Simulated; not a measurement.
Method: DFT PBE, scalar-relativistic, plane waves, PAW. All cells share a 420 eV cutoff and Γ-centred k meshes spaced at most about 0.3 Å⁻¹ (2π included). No spin polarisation.

All energies are static (0 K, no zero-point motion).

Question: Which of these relaxed structures of LuCl₃ is the lowest in energy?
A.

```
Lu Cl
1.0
    -2.25887    2.25887    3.95275
     2.25887   -2.25887    3.95275
     2.25887    2.25887   -3.95275
Lu Cl
1 3
Cartesian
  0.0000 0.0000 0.0000
  0.0000 2.2589 1.9764
  2.2589 0.0000 1.9764
  0.0000 0.0000 3.9527
```

B.

```
Lu Cl
1.0
     0.00000    3.43028    3.43028
     3.43028    0.00000    3.43028
     3.43028    3.43028    0.00000
Lu Cl
1 3
Direct
  0.00000 0.00000 0.00000
  0.25000 0.25000 0.25000
  0.75000 0.75000 0.75000
  0.50000 0.50000 0.50000
```

C.

```
Lu Cl
1.0
    10.33461    0.00000    0.00000
    -5.16731    8.95004    0.00000
     0.00000    0.00000    3.50374
Lu Cl
2 6
Direct
  0.66667 0.33333 0.25000
  0.33333 0.66667 0.75000
  0.77540 0.22460 0.75000
  0.44919 0.22460 0.75000
  0.77540 0.55081 0.75000
  0.22460 0.77540 0.25000
  0.55081 0.77540 0.25000
  0.22460 0.44919 0.25000
```

Answer: C. The next of these, A, lies 0.65 eV/atom higher. Forms: C P6_3/mmc; A I4/mmm; B BiF3 (D0_3) type, Fm-3m. Counting Cl atoms around Lu (those within 1.25 times the shortest such distance or 1.15 times the sum of covalent radii; a plus sign parts nearer from farther groups): C has Lu 6; A has Lu 12; B has Lu 8+6. Origin: A and B, invented; C, reached from a Materials Project cell.

No dispersion correction is applied, so the spacing and binding between layers, chains or molecules are poorly described (P6_3/mmc), and this can change margins and order among such cells. Cells relaxed within their symmetry can be saddle points. Some structure types and database cells were kept out of the candidates from the start, so a known form may be missing.
